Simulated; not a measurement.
Crystal: Pa.

```xyz
1
Lattice="-1.9625 1.9625 1.6190 1.9625 -1.9625 1.6190 1.9625 1.9625 -1.6190" Properties=species:S:1:pos:R:3 pbc="T T T"
Pa    0.0000    0.0000    0.0000
```

Program: an electronic-structure code. Alike in all runs: potentials or basis built-in PAW; no spin polarisation; cell as given.

Q: Order these runs on this cell by their pressure, lowest first.
A. level PBEsol; k mesh 11 × 11 × 11; cutoff (eV) 420; smearing fermi-dirac 0.05 eV
B. level r2SCAN; k mesh 8 × 8 × 8; cutoff (eV) 500; smearing fermi-dirac 0.05 eV; points for each segment of the path 14
C. level LDA; k mesh 11 × 11 × 11; cutoff (eV) 420; smearing gaussian 0.1 eV
D. level PBEsol+D3(BJ)+U; U Pa f U = 8 eV; k mesh 11 × 11 × 11; cutoff (eV) 420; smearing gaussian 0.1 eV; double counting amf; hubbard projectors ortho-atomic (the default)

A: C (-8.1 GPa), A (-6.1 GPa), B (-2.0 GPa), D (0.9 GPa).

Caveats: the PAW data sets come from PBE, with cores solved anew for the run's functional, which leaves a small shift of forces and pressure; the magnetic or orbital state may not be the lowest (some runs); U without spin polarisation on a metal has little footing (some runs); pairwise dispersion overbinds metals, which lowers pressure and volume (some runs); the U is typed as a test and isn't derived for this compound (some runs).

Not every run made on this cell is shown here.

Wall time of the runs: LDA single point, 1.5 s; PBEsol single point, 1.6 s; PBEsol+D3(BJ)+U single point, 4.2 s; r2SCAN band structure, 4.9 s. They ran on 2 threads of Arm Neoverse V1 or Arm Neoverse V2. The times give a sense of scale, and aren't a controlled comparison. The hosts were shared, so the times are rough. The program was a development build.
